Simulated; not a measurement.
# Calculated quadrupolar parameters for Al₃BC₃

The cell is a Materials Project structure (computed, not necessarily an observed phase).

```
Al B C
1.0
     5.89381    0.00000    0.00000
    -2.94691    5.10419    0.00000
     0.00000    0.00000   15.84544
Al B C
18 6 18
Direct
  0.00000 0.31980 0.62292
  0.68020 0.68020 0.62292
  0.31980 0.00000 0.62292
  0.68020 0.00000 0.12292
  0.00000 0.68020 0.12292
  0.31980 0.31980 0.12292
  0.34768 0.34768 0.37752
  0.65232 0.00000 0.37752
  0.00000 0.65232 0.37752
  0.65232 0.65232 0.87752
  0.34768 0.00000 0.87752
  0.00000 0.34768 0.87752
  0.66667 0.33333 0.23784
  0.66667 0.33333 0.73784
  0.33333 0.66667 0.23784
  0.33333 0.66667 0.73784
  0.00000 0.00000 0.76739
  0.00000 0.00000 0.26739
  0.00000 0.00000 0.99040
  0.00000 0.00000 0.49040
  0.33333 0.66667 0.00635
  0.33333 0.66667 0.50635
  0.66667 0.33333 0.00635
  0.66667 0.33333 0.50635
  0.00000 0.00000 0.90054
  0.00000 0.00000 0.40054
  0.33333 0.66667 0.09695
  0.33333 0.66667 0.59695
  0.66693 0.66693 0.75012
  0.33307 0.00000 0.75012
  0.00000 0.33307 0.75012
  0.33307 0.33307 0.25012
  0.66693 0.00000 0.25012
  0.00000 0.66693 0.25012
  0.00000 0.00000 0.08109
  0.00000 0.00000 0.58109
  0.33333 0.66667 0.91589
  0.33333 0.66667 0.41589
  0.66667 0.33333 0.09695
  0.66667 0.33333 0.59695
  0.66667 0.33333 0.91589
  0.66667 0.33333 0.41589
```

Atom numbers follow the list; atoms alike are taken as one site, whose name carries the number of the first.

All values are calculated (DFT, r2SCAN, plane waves and PAW, scalar-relativistic, 500 eV cutoff, Γ-centred 6×6×2 k-points, Fermi–Dirac smearing 0.02 eV), not measured.

C_Q = eQV_zz/h, which is 24.18 MHz for Q = 1 b and V_zz = 10²¹ V/m²; η = (V_xx − V_yy)/V_zz. Directions are in the Cartesian axes of the cell vectors above, for the atom listed; none is given where the gradient is under 0.02 or η is above 0.95.

Problem. What field gradients does the calculation give at each kind of site?

Solution. 

| site | first atom | first shell | V_zz (10²¹ V/m²) | η | direction of V_zz (x, y, z) |
| --- | --- | --- | --- | --- | --- |
| Al1 | 1 | 4 C at 2.00–2.05 Å | -1.41 | 0.32 | -0.43 0.74 0.51 |
| Al7 | 7 | 4 C at 2.02–2.08 Å | 1.53 | 0.36 | 0.39 0.68 -0.61 |
| Al13 | 13 | 4 C at 1.97–2.23 Å; also 1 C at 2.82 Å | 6.30 | 0.00 | 0.00 0.00 1.00 |
| Al17 | 17 | 4 C at 1.98–2.11 Å; also 1 C at 2.95 Å | 4.71 | 0.00 | 0.00 0.00 1.00 |
| B19 | 19 | 2 C at 1.42–1.44 Å, angle 180°; also 6 Al at 2.72–2.82 Å | -4.26 | 0.00 | 0.00 0.00 1.00 |
| B21 | 21 | 2 C at 1.43–1.44 Å, angle 180°; also 6 Al at 2.73–2.81 Å | -4.25 | 0.00 | 0.00 0.00 1.00 |
| C25 | 25 | 1 B at 1.42 Å, 4 Al at 2.08–2.11 Å | -1.05 | 0.00 | 0.00 0.00 1.00 |
| C27 | 27 | 1 B at 1.44 Å, 4 Al at 2.05–2.23 Å | -0.78 | 0.00 | 0.00 0.00 1.00 |
| C29 | 29 | 5 Al at 1.97–2.02 Å | 0.61 | 0.09 | -0.13 -0.23 0.96 |
| C35 | 35 | 1 B at 1.44 Å, 3 Al at 2.00 Å; also 1 Al at 2.95 Å | -0.73 | 0.00 | 0.00 0.00 1.00 |
| C37 | 37 | 1 B at 1.43 Å, 3 Al at 2.02 Å; also 1 Al at 2.82 Å | -0.78 | 0.00 | 0.00 0.00 1.00 |

An axis of threefold or higher order runs through Al13, Al17, B19, B21, C25 and C27 and others, so V_zz lies along it and η is zero.

With these PAW files V_zz is typically within 2 to 3 % of all-electron values, but misses above 10 % occur on Al.

The run took 3.7 min of wall time (3.7 min of CPU time) and 1.8 GiB at its peak, on 1 thread of Arm Neoverse V1 (aarch64; 8 cores open to the job, memory cap 2.5 GiB, no GPU), a shared host with a load of 0.4 a core.
